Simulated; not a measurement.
MgSe under compression: one row to predict

It was relaxed at this level from a Materials Project cell.

These are results of DFT PBE, scalar-relativistic, plane waves, PAW, not measurements. Cutoff 420 eV, Γ-centred 8×8×8 mesh (2-atom cell), Gaussian smearing of 0.02 eV, no spin polarisation.

```
CELL_PARAMETERS angstrom
0.00000 2.99750 2.99750
2.99750 0.00000 2.99750
2.99750 2.99750 0.00000
ATOMIC_POSITIONS crystal
Mg 0.00000 0.00000 0.00000
Se 0.25000 0.25000 0.25000
```

The cell was set to several volumes, with shape and atoms relaxed at each where symmetry leaves them free. Pressure is positive in compression, and energies count from the lowest row.

| row | V (Å³/atom) | P (GPa) | ΔE (meV/atom) | gap on mesh (eV) |
| --- | --- | --- | --- | --- |
| 1 | 23.701 | 7.47 | 67.7 | 3.11 |
| 2 | 24.509 | 5.15 | 36.0 | 2.96 |
| 3 | 25.317 | ? | ? | ? |
| 4 | 26.125 | 1.46 | 3.6 | 2.67 |
| 5 | 26.933 | 0.00 | 0.0 | 2.54 |
| 6 | 27.740 | -1.25 | 3.2 | 2.42 |
| 7 | 28.548 | -2.32 | 12.3 | 2.30 |
| 8 | 29.626 | -3.52 | 32.0 | 2.16 |

Q: Find B = −V·ΔP/ΔV from rows 4 and 6 and from rows 1 and 2, and from the two its slope B′ and its value B0 at zero pressure.

A: Rows 4 and 6 give −(26.125 + 27.740)/2 × (-1.25 − (1.46))/(27.740 − 26.125) = 45.2 GPa at a mean pressure of 0.10 GPa. Rows 1 and 2 give −(23.701 + 24.509)/2 × (5.15 − (7.47))/(24.509 − 23.701) = 69.2 GPa at a mean pressure of 6.31 GPa. So B′ = (69.2 − 45.2)/(6.31 − (0.10)) = 3.86 and B0 = 45.2 − 3.86 × (0.10) = 44.8 GPa. A third-order Birch–Murnaghan fit to all the energies gives B0 = 44.9 GPa and B′ = 4.1.

Q: Estimate the pressure and energy of row 3.

A: From row 5, V0 = 26.933 × (1 + (0.00)/44.8) = 26.933 Å³/atom. Murnaghan's form P = (B0/B′)·[(V0/V)^B′ − 1] gives (44.8/3.86) × [(26.933/25.317)^3.86 − 1] = 3.13 GPa; the computed pressure is 3.16 GPa, so the estimate is off by -0.03 GPa. The work of compression from row 4, with the mean of the two pressures, gives ΔE = 3.6 + (3.13 + 1.46)/2 × (26.125 − 25.317)/160.2 × 1000 = 15.2 meV/atom (1 eV/Å³ = 160.2 GPa); the computed value is 15.2 meV/atom.

Q: Fit the gap against pressure through the other rows and estimate it at the computed pressure of row 3.

A: Over the 7 rows the mean pressure is 0.9986 GPa and the mean gap is 2.594 eV. The sums of products of deviations are S_xx = 96.81 and S_xy = 8.276, so the slope is 8.276/96.81 = 0.08549 (r = 1.00, rms misfit 0.03 eV). At 3.16 GPa the line gives 2.594 + (0.08549) × (3.16 − 0.9986) = 2.78 eV. The computed value is 2.81 eV, so the line is off by -0.03 eV, no more than the largest miss among the fitted rows (0.05 eV).

Kohn–Sham gaps at this level usually fall short of measured ones. All volumes keep the k mesh of the relaxed cell. A later test with randomly moved atoms came back to the same energy, though modes that don't fit the test's cell weren't probed.

Wall-clock times with 2 atoms in the input, where recorded: PBE single point (7 runs), 1.3 to 1.8 s each; PBE cell relaxation, 6.1 s. They ran on one thread of AMD EPYC 9B14 (Zen 4). Launch command: `dft run input.yaml --threads 1 --pin off --max-ram 2560MiB --backend cpu --events-out ev --progress --plain --runs-dir out`. The times give a sense of scale, and aren't a controlled comparison. The hosts were shared, and the program was a development build.
